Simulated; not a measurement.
# Ga2Cu: further runs on the relaxed cell

An exercise on one series of results from a longer session: the logs are not shown, and one member is left open.

Computed with an electronic-structure code (DFT PBE, scalar-relativistic, plane waves, PAW, unless a step's input says otherwise).

2 further runs of the same task are left out: 2 set aside as unsound or not needed.

### The starting structure

It takes space group P4/mmm (No. 123, tetragonal). Conventional cell: a = 2.860 Å, b = 2.860 Å, c = 5.845 Å, α = 90.00°, β = 90.00°, γ = 90.00°. Ga (site symmetry 4mm) has 5 Ga at 2.54 to 2.86 Å and 4 Cu at 2.61 Å as nearest neighbours. Cu (site symmetry 4/mmm) is surrounded by 8 Ga at 2.61 Å and 4 Cu at 2.86 Å.

Coordinates:

```
Ga Cu
1.0
     2.85983    0.00000    0.00000
     0.00000    2.85983    0.00000
     0.00000    0.00000    5.84522
Ga Cu
2 1
Cartesian
  1.4299 1.4299 1.6548
  1.4299 1.4299 4.1904
  0.0000 0.0000 0.0000
```

It is the result of an earlier relaxation at this level (volume 15.94 Å³/atom; gap on the mesh: none (metal)).

Set-up of the first run:

input.yaml

```yaml
crystal:
  lattice:
    - [2.8598316204, 0.0, 0.0]
    - [0.0, 2.8598316204, 0.0]
    - [0.0, 0.0, 5.8452156738]
  atoms:
    - { symbol: Ga, position: [0.5, 0.5, 0.2831033282] }
    - { symbol: Ga, position: [0.5, 0.5, 0.7168966718] }
    - { symbol: Cu, position: [0.0, 0.0, 0.0] }
basis:
  ecutwfc: 420
kpoints:
  mp_grid: { grid: [14, 14, 8] }
  band_path:
    path:
      - [[0.0, 0.0, 0.0], [0.0, 0.5, 0.0], [0.5, 0.5, 0.0], [0.0, 0.0, 0.0], [0.0, 0.0, 0.5], [0.0, 0.5, 0.5], [0.5, 0.5, 0.5], [0.0, 0.0, 0.5]]
      - [[0.0, 0.5, 0.0], [0.0, 0.5, 0.5]]
      - [[0.5, 0.5, 0.0], [0.5, 0.5, 0.5]]
    npoints: 14
hamiltonian:
  xc: pbe
scf:
  occupations: { method: gaussian, width: 0.1 }
  n_extra_bands: 7
output:
  forces: true
  stress: true
  eigenvalues: true
  populations: true
  dos: { projected: true, de: 0.02, nscf_kmesh: { grid: [21, 21, 12] } }
  bader: true
  write_density: true
  write_potential: true
  elf: true
  volumetric_format: npy
```

The run is started by

```
> dft run input.yaml --threads 1 --pin off --max-ram 2560MiB --backend cpu --events-out ev --progress --plain --runs-dir out
```

Among the steps run: Static run: bands, density of states and charges; The cell under PBEsol; The cell under LDA; Relaxing with PBE+D3(BJ).

One of the session's tables, all rows but one given; the rest of the session is left out.

It belongs to the step «One structure, several functionals». 

```
functional  a (Å)  b (Å)  c (Å)  volume (Å³/atom)
       PBE  2.860  2.860  5.845             15.94
    PBEsol  2.804  2.804  5.734             15.03
       LDA      ?      ?      ?                 ?
PBE+D3(BJ)  2.803  2.803  5.785             15.15
```

**Question.** Estimate the row for LDA.

As computed: a (Å): 2.774; b (Å): 2.774; c (Å): 5.653; volume (Å³/atom): 14.50. In the column «a (Å)» it is the lowest.

Wall times with 3 atoms in the input, where recorded: PBE single point, 42 s; PBE cell relaxation, 49 s; PBEsol cell relaxation, 52 s; LDA cell relaxation, 54 s; PBE+D3(BJ) cell relaxation, 56 s. They ran on one thread of Arm Neoverse V2 or Intel Xeon 6975P-C (Granite Rapids). Each time covers all that its run computed. The hosts were shared, and the program was a development build.
